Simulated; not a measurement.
CsHgCl$_{3}$: strain energy, fitted

CsHgCl$_{3}$, Pm-3m, a = 5.396 Å. The structure is a COD entry; whether it is the stable form wasn't checked. The program: PBE, PAW, 420 eV, Γ-centred 8×8×8 mesh on 5 atoms, Gaussian smearing 0.10 eV; no spin polarisation. Series: uniaxial strain along c, with a, b and atoms relaxed; x is the strain in per cent. y is the free energy over the unstrained cell, V0 = 31.422 Å³/atom.

| x (%) | y (meV/atom) |
| --- | --- |
| -4.5 | 7.53 |
| -3.0 | 3.13 |
| -1.5 | 0.74 |
| 0.0 | 0.00 |
| 1.5 | 0.63 |
| 3.0 | ? |
| 4.5 | 5.18 |

**Question.** Fit y = c2 x² + c3 x³ to the other rows, turn c2 into a modulus, and predict the missing energy.

**Answer.** Least squares on the rows shown. y = 0.3133 x² − 0.01284 x³. In eV per unit strain² c2 is 3.133; this is Young's modulus along the axis (E = ½ Y V0 ε²): 2 × 3.133 × 160.2 / (31.422) = 32 GPa. At x = 3.0 the fit asked for gives 2.47 meV/atom. The run gave 2.41 meV/atom, so the fit is 0.06 meV/atom too high, a small miss on the scale of the series.

Spin–orbit coupling is left out, which can shift energies with elements as heavy as these.

Symmetry holds off the tilts and polar distortions that many cubic perovskites undergo.

Cost: 7 runs of about 9 core-minutes in all, on Arm Neoverse V1 (shared hosts).